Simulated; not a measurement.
# Zn (P6_3/mmc): further runs

One crystal, Zn, is run at these levels: PBEsol; tasks: single point, equation of state.

All numbers are computed with an electronic-structure code; they aren't measurements. Logs are shortened: lines on timing, memory, paths and dates and some standing lists are left out, and cuts for length are marked.

## Step 1: The crystal as given

The structure is hexagonal, space group P6_3/mmc (No. 194). Conventional cell: a = 2.670 Å, b = 2.670 Å, c = 4.966 Å, α = 90.00°, β = 90.00°, γ = 120.00°. Zn (site symmetry -6m2) has 12 Zn at 2.67 to 2.92 Å as nearest neighbours.

## Step 2: Single point, PBEsol, 14.41 Å³/atom (volume scaled by 0.94)

Input file input.yaml:

```yaml
crystal:
  lattice:
    - [2.6154949103, 0.0, 0.0]
    - [-1.3077474551, 2.2650850358, 0.0]
    - [0.0, 0.0, 4.8646246159]
  atoms:
    - { symbol: Zn, position: [0.6666666667, 0.3333333333, 0.75] }
    - { symbol: Zn, position: [0.3333333333, 0.6666666667, 0.25] }
hamiltonian:
  xc: pbesol
  pseudopotentials: { kind: paw }
kpoints:
  mp_grid: { grid: [11, 11, 6] }
scf:
  occupations: { method: fermi_dirac, width: 0.05 }
output:
  forces: true
  stress: true
  eigenvalues: true
```

Potentials or basis: built-in PAW.

Command:

```sh
$ dft run input.yaml --threads 2 --pin off --max-ram 5632MiB --backend cpu --events-out ev --progress --plain --runs-dir out
```

What it wrote:

```text
Warning: RAYON_NUM_THREADS=2 ignored (pool sized by the plan → 2); use --threads N
Engine: dft, x86_64-unknown-linux-gnu
Pseudopotentials: kind: paw
Pseudopotential: Zn, paw, valence charge 12, recommended cutoff 420 eV (normal), Zn.paw
Functional definition: PBEsol
  exchange = pbesol_x
  correlation = pbesol_c
Crystal: 2 atoms, lattice volume = 28.820 Å³
Basis set: ecut = 420 eV, 563 PW (Γ), exchange–correlation on 36×36×72 points (8 copies of the dense FFT grid, shifted against one another)
Bands: 16, of which v1, the nominal top of the filled ones, is band 12 counted from 1 (11 counted from 0)
Symmetry: 24 space group operations
Space group: P63/mmc (ITA 194), of the structure as read, at distance tolerance 3.1e-5 Å
k-points: 64 of 726
Non-local potential: Zn, projectors of the file, l = 0: 2, l = 1: 2, l = 2: 3, l = 3: 1
PAW form: soft (Blöchl's): semilocal exchange-correlation on the pseudo side does not see the compensation charge
PAW frozen core: Zn, regenerated for the run's functional, and the local potential with it (the file was generated under x = pbe(κ = 0.804, μ = 0.2195149727645171), c = pbe(β = 0.06672455060314922))
PAW one-centre angular grid: Zn, 590 points (default); XC on 64 Gauss nodes
Initial density: superposition of atomic densities (neutral atoms: chi_scale 0, normalization atom), corrected by the library's trained network
Initial wavefunctions: pseudopotential atomic-orbital guess
Functional: x = pbesol(κ = 0.804, μ = 0.12345679012345678), c = pbesol(β = 0.046)
SCF iter   1: F=—  HF=-6561.796036 eV  |F-HF|=—  |Δ(HF+E_count)|=         —  Δρ=5.33e-3  dr2=4.39e-3  ethr=1.77e-3  ⟨swp⟩=5.4  Hψ=5057  notcnv=0
preconditioner: auto → none  [metal: Δε(μ)=0.039 eV  Ē_g=13.371 eV  σ=0.050 eV  W_gap=0.19  n_scr=4 (ndim 8)  ℏωp=33.9 eV  f_vac=0.000  D(μ)=0.58/eV (n_scr^D=2)  sad-step TF]
SCF iter   2: F=—  HF=-6561.795153 eV  |F-HF|=—  |Δ(HF+E_count)|=   8.83e-4  Δρ=6.75e-4  dr2=5.57e-5  ethr=1.83e-5  ⟨swp⟩=2.0  Hψ=2540  notcnv=0  defer=1
SCF iter   3: F=—  HF=-6561.794876 eV  |F-HF|=—  |Δ(HF+E_count)|=   2.78e-4  Δρ=5.46e-4  dr2=5.44e-5  ethr=2.32e-7  ⟨swp⟩=2.2  Hψ=1869  notcnv=0  defer=1
SCF iter   4: F=—  HF=-6561.794853 eV  |F-HF|=—  |Δ(HF+E_count)|=   2.28e-5  Δρ=7.34e-5  dr2=4.27e-7  ethr=2.27e-7  ⟨swp⟩=2.3  Hψ=1725  notcnv=0  defer=1
iter 5 did not close the SCF: its close was put off for the readings that it lacked (scf_convergence_deferred on its scf_iter line)
SCF iter   5: F=-6561.794854 eV  HF=-6561.794854 eV  |F-HF|=5.28e-9  |Δ(HF+E_count)|=   1.39e-6  Δρ=1.32e-5  dr2=2.19e-8  ethr=1.78e-9  ⟨swp⟩=2.0  Hψ=1821  notcnv=0  defer=1
SCF iter   6: F=-6561.794854 eV  HF=-6561.794854 eV  |F-HF|=1.18e-9  |Δ(HF+E_count)|=   3.81e-9  Δρ=4.29e-6  dr2=2.31e-9  ethr=9.12e-11  ⟨swp⟩=2.3  Hψ=3827  notcnv=0
SCF 1 converged in 6 iterations: F = -6561.794854 eV  dr2 = 2.31e-9
SCF converged after 6 iterations
Free energy (F): -6561.794854 eV
Harris-Foulkes:  -6561.794854 eV  (|F-HF|=1.18e-9)
Internal energy: -6561.790198 eV  (E = F + TS)
E sigma→0 (E₀):  -6561.792526 eV
Entropy (-TS):   -0.004656 eV (-2.328 meV/atom)
Fermi energy:    11.548936 eV
--- Per-component energies (eV) ---
  E_band       = 110.294778
  E_kinetic    = 263.343722
  E_local      = -3006.095524  (includes V_loc(G=0)·N_el)
  E_nonlocal   = 1222.724916
  E_hartree    = 1259.037619
  E_xc         = -273.373967
  E_vxc        = -107.559864  (∫ρ·V_xc dr)
  E_paw        = -3574.619424  (= ΣΔE_a)
  E_vpaw       = -780.196169  (= ΣTr[D̂ρ^β])
  E_aug_tail   = -0.000743  (compensation charges beyond the density's cutoff)
  E_ewald      = -2454.401507
  E_core_change = 1.594710  (= ΣΔE_core)
  E_smearing   = -0.004656  (= −TS)
  E_closure    = -0.000000  (closes the sum)
  Σ components = -6561.794854   (vs F -6561.794854, Δ=0.00e0)
--- Forces (eV/Å), atoms counted from 1 ---
  atom   1  Zn     0.00000000     0.00000000    -0.00000000
  atom   2  Zn    -0.00000000    -0.00000000     0.00000000
  max |Σ_I F_I| component: 1.85e-17 eV/Å
--- Stress (GPa, compression-positive) ---
       -0.395790       0.000000       0.000000
        0.000000      -0.395790       0.000000
        0.000000       0.000000      -2.504256
  P = ⅓ Tr σ = -1.0986 GPa (-10.986 kbar)
--- Band table (eV; the first three rows and the last of 64) ---
  k-point 0: bands = ["0.8462", "2.8689", "3.6678", "3.9307", "3.9307", "3.9866", "3.9866", "4.3527", "4.3527", "4.5825", "4.5825", "7.7598", "8.6973", "25.6290", "29.2744", "29.7665"]
  k-point 1: bands = ["1.0201", "2.8410", "3.6705", "3.9286", "3.9286", "3.9784", "3.9784", "4.3740", "4.3740", "4.5717", "4.5717", "6.1798", "10.6653", "23.1659", "29.9417", "29.9417"]
  k-point 2: bands = ["1.5160", "2.6871", "3.7074", "3.9286", "3.9286", "3.9587", "3.9587", "4.4264", "4.4264", "4.5392", "4.5392", "4.7017", "13.3713", "19.7065", "30.4407", "30.4407"]
  k-point 63: bands = ["3.5736", "3.5736", "3.7260", "3.7260", "3.9605", "3.9605", "4.2138", "4.2138", "4.5776", "4.5776", "11.9491", "11.9491", "13.1320", "13.1320", "15.3764", "15.3764"]
```

Wall time 2.6 s (2 threads of AMD EPYC (Zen 3), shared host); peak memory 0.33 GiB.

Results:

- Free energy: -6561.7949 eV
- Pressure: -1.1 GPa
- Band gap on the k mesh: none (metal or under the smearing width)

Caveat: the PAW data sets come from PBE, with cores solved anew for the run's functional, which leaves a small shift of forces and pressure.

## Step 3: Single point, PBEsol, 14.72 Å³/atom (volume scaled by 0.96)

Changes to input.yaml since step 2:

```diff
@@ -2,5 +2,5 @@
   lattice:
-    - [2.6154949103, 0.0, 0.0]
-    - [-1.3077474551, 2.2650850358, 0.0]
-    - [0.0, 0.0, 4.8646246159]
+    - [2.6339144954, 0.0, 0.0]
+    - [-1.3169572477, 2.2810368644, 0.0]
+    - [0.0, 0.0, 4.8988836645]
   atoms:
```

Potentials or basis: built-in PAW.

Command:

```sh
$ dft run input.yaml --threads 2 --pin off --max-ram 5632MiB --backend cpu --events-out ev --progress --plain --runs-dir out
```

Wall time 2.2 s (2 threads of AMD EPYC (Zen 3), shared host); peak memory 0.33 GiB.

It converged, with:

- Free energy: -6561.7873 eV
- Pressure: -2.8 GPa
- Band gap on the k mesh: none (metal or under the smearing width)

Caveat: the PAW data sets come from PBE, with cores solved anew for the run's functional, which leaves a small shift of forces and pressure.

## Step 4: Single point, PBEsol, 15.02 Å³/atom (volume scaled by 0.98)

Changes to input.yaml since step 3:

```diff
@@ -2,5 +2,5 @@
   lattice:
-    - [2.6339144954, 0.0, 0.0]
-    - [-1.3169572477, 2.2810368644, 0.0]
-    - [0.0, 0.0, 4.8988836645]
+    - [2.652079997, 0.0, 0.0]
+    - [-1.3260399985, 2.2967686502, 0.0]
+    - [0.0, 0.0, 4.9326701367]
   atoms:
@@ -19 +19,5 @@
   eigenvalues: true
+  write_density: true
+  write_potential: true
+  elf: true
+  volumetric_format: npy
```

Command:

```sh
$ dft run input.yaml --threads 2 --pin off --max-ram 5632MiB --backend cpu --events-out ev --progress --plain --runs-dir out
```

Run time: 3.2 s. Hardware: 2 threads of AMD EPYC (Zen 3), shared host; peak memory 0.33 GiB.

The run converged. Its results:

```
Free energy            : -6561.7736 eV
Pressure               : -4.3 GPa
Band gap on the k mesh : none (metal or under the smearing width)
```

Caveat: the PAW data sets come from PBE, with cores solved anew for the run's functional, which leaves a small shift of forces and pressure.

## Step 5: Single point, PBEsol, 15.33 Å³/atom

Changes to input.yaml since step 4:

```diff
@@ -2,5 +2,5 @@
   lattice:
-    - [2.652079997, 0.0, 0.0]
-    - [-1.3260399985, 2.2967686502, 0.0]
-    - [0.0, 0.0, 4.9326701367]
+    - [2.67, 0.0, 0.0]
+    - [-1.335, 2.3122878281, 0.0]
+    - [0.0, 0.0, 4.966]
   atoms:
@@ -19,5 +19 @@
   eigenvalues: true
-  write_density: true
-  write_potential: true
-  elf: true
-  volumetric_format: npy
```

Command:

```sh
$ dft run input.yaml --threads 2 --pin off --max-ram 5632MiB --backend cpu --events-out ev --progress --plain --runs-dir out
```

Run time: 2.7 s. Hardware: 2 threads of AMD EPYC (Zen 3), shared host; peak memory 0.33 GiB.

Results (log left out):

- Free energy: -6561.7544 eV
- Pressure: -5.6 GPa
- Band gap on the k mesh: none (metal or under the smearing width)

Caveat: the PAW data sets come from PBE, with cores solved anew for the run's functional, which leaves a small shift of forces and pressure.

## Step 6: Single point, PBEsol, 15.64 Å³/atom (volume scaled by 1.02)

Changes to input.yaml since step 5:

```diff
@@ -2,5 +2,5 @@
   lattice:
-    - [2.67, 0.0, 0.0]
-    - [-1.335, 2.3122878281, 0.0]
-    - [0.0, 0.0, 4.966]
+    - [2.6876826345, 0.0, 0.0]
+    - [-1.3438413173, 2.3276014388, 0.0]
+    - [0.0, 0.0, 4.9988883757]
   atoms:
```

Potentials or basis: built-in PAW.

Command:

```sh
$ dft run input.yaml --threads 2 --pin off --max-ram 5632MiB --backend cpu --events-out ev --progress --plain --runs-dir out
```

Run time: 2.4 s. Hardware: 2 threads of AMD EPYC (Zen 3), shared host; peak memory 0.33 GiB.

Results (log left out):

| Property | Result |
| --- | --- |
| Free energy | -6561.7306 eV |
| Pressure | -6.8 GPa |
| Band gap on the k mesh | none (metal or under the smearing width) |

Caveat: the PAW data sets come from PBE, with cores solved anew for the run's functional, which leaves a small shift of forces and pressure.

## Step 7: Single point, PBEsol, 15.94 Å³/atom (volume scaled by 1.04)

Changes to input.yaml since step 6:

```diff
@@ -2,5 +2,5 @@
   lattice:
-    - [2.6876826345, 0.0, 0.0]
-    - [-1.3438413173, 2.3276014388, 0.0]
-    - [0.0, 0.0, 4.9988883757]
+    - [2.7051356082, 0.0, 0.0]
+    - [-1.3525678041, 2.3427161574, 0.0]
+    - [0.0, 0.0, 5.0313495994]
   atoms:
```

Command:

```sh
$ dft run input.yaml --threads 2 --pin off --max-ram 5632MiB --backend cpu --events-out ev --progress --plain --runs-dir out
```

Wall time 2.2 s (2 threads of AMD EPYC (Zen 3), shared host); peak memory 0.34 GiB.

Results (log left out):

```
Free energy            : -6561.7027 eV
Pressure               : -7.8 GPa
Band gap on the k mesh : none (metal or under the smearing width)
```

Caveat: the PAW data sets come from PBE, with cores solved anew for the run's functional, which leaves a small shift of forces and pressure.

## Step 8: Single point, PBEsol, 16.25 Å³/atom (volume scaled by 1.06)

Changes to input.yaml since step 7:

```diff
@@ -2,5 +2,5 @@
   lattice:
-    - [2.7051356082, 0.0, 0.0]
-    - [-1.3525678041, 2.3427161574, 0.0]
-    - [0.0, 0.0, 5.0313495994]
+    - [2.7223662359, 0.0, 0.0]
+    - [-1.3611831179, 2.3576383187, 0.0]
+    - [0.0, 0.0, 5.0633972761]
   atoms:
```

Command:

```sh
$ dft run input.yaml --threads 2 --pin off --max-ram 5632MiB --backend cpu --events-out ev --progress --plain --runs-dir out
```

Wall time 2.3 s (2 threads of AMD EPYC (Zen 3), shared host); peak memory 0.34 GiB.

The run converged. Its results:

| Item | Value |
| --- | --- |
| Free energy | -6561.6713 eV |
| Pressure | -8.6 GPa |
| Band gap on the k mesh | none (metal or under the smearing width) |

Caveat: the PAW data sets come from PBE, with cores solved anew for the run's functional, which leaves a small shift of forces and pressure.

## Step 9: Equation of state, PBEsol

Potentials or basis: built-in PAW.

This step only gathers the single runs of the series.

Results:

```yaml
Equilibrium_volume: "14.24 Å³/atom (rough: see the caveat)"
Bulk_modulus_at_fixed_shape_and_positions: 93 GPa (rough)
```

Energy against volume, from the lowest point:
| volume (Å³/atom) | energy (meV/atom) |
| --- | --- |
| 14.410 | 0.00 |
| 14.716 | 3.77 |
| 15.023 | 10.64 |
| 15.330 | 20.21 |
| 15.636 | 32.10 |
| 15.943 | 46.06 |
| 16.249 | 61.79 |

Caveat: the minimum lies near or beyond the end of the volumes run; the cell was scaled at fixed shape and fractional positions, which overstates the stiffness of a crystal with free parameters, most of all of layers and chains.
